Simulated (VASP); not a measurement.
Cu3N under changes of volume

One of the cells (14.070 Å³/atom); the others are scaled copies at fixed shape and fractional positions:

```
Cu N
1.0
     3.83221    0.00000    0.00000
     0.00000    3.83221    0.00000
     0.00000    0.00000    3.83221
Cu N
3 1
Cartesian
  0.0000 0.0000 1.9161
  0.0000 1.9161 0.0000
  1.9161 0.0000 0.0000
  0.0000 0.0000 0.0000
```

* Program: VASP 6.6.1
* Functional: PBEsol
* Potentials or basis: VASP PAW PBE potentials, release 64 (Cu, N)
* Cutoff: 520 eV
* k mesh: 7 × 7 × 7
* Occupations: fermi-dirac, width 0.05 eV
* Spin: no spin polarisation

| volume (Å³/atom) | energy over the lowest point (meV/atom) | pressure (GPa) | gap on the mesh (eV) |
| --- | --- | --- | --- |
| 12.966 | 6.03 | 4.7 | 0.86 |
| 13.242 | 0.49 | 1.6 | 0.89 |
| 13.518 | 0.00 | -1.2 | 0.92 |
| 14.070 | 12.01 | -5.8 | 0.98 |
| 14.346 | ? | ? | ? |
| 14.622 | 38.24 | -9.5 | 1.04 |

**Question.** What does the run at 14.346 Å³/atom give?

**Answer.** Energy over the lowest point 23.57 meV/atom; pressure -7.8 GPa; gap on the mesh 1.01 eV.

Worked out: A Birch-Murnaghan fit of order 3 (a polynomial in V^(-2/3)) to the other rows has its minimum at 13.41 Å³/atom with B0 = V·E''(V) = 133 GPa and B' = 4.8. It gives 23.55 meV/atom at 14.346 Å³/atom, against the run's 23.57, and -dE/dV = -7.6 GPa, against -7.8. A straight line through the other rows of the gap, of slope 1.5 eV per unit of ln V, gives 1.01 eV, against the run's 1.01.

Energies are extrapolated to zero smearing.

Caveats: the PAW data sets were made with another functional, which shifts forces and pressure a little; an odd mesh through Γ misses points on the zone boundary, where band edges often lie.

Time and hardware: 6 timed runs behind this (PBEsol equation of state; inputs of 4 atoms) took 27 to 34 s of wall time each (median 31 s), on one MPI rank of Intel Xeon Platinum 8488C (Sapphire Rapids). Launch command: `mpirun -np 1 vasp_std > vasp.out`. The hosts were shared, so the times are rough.
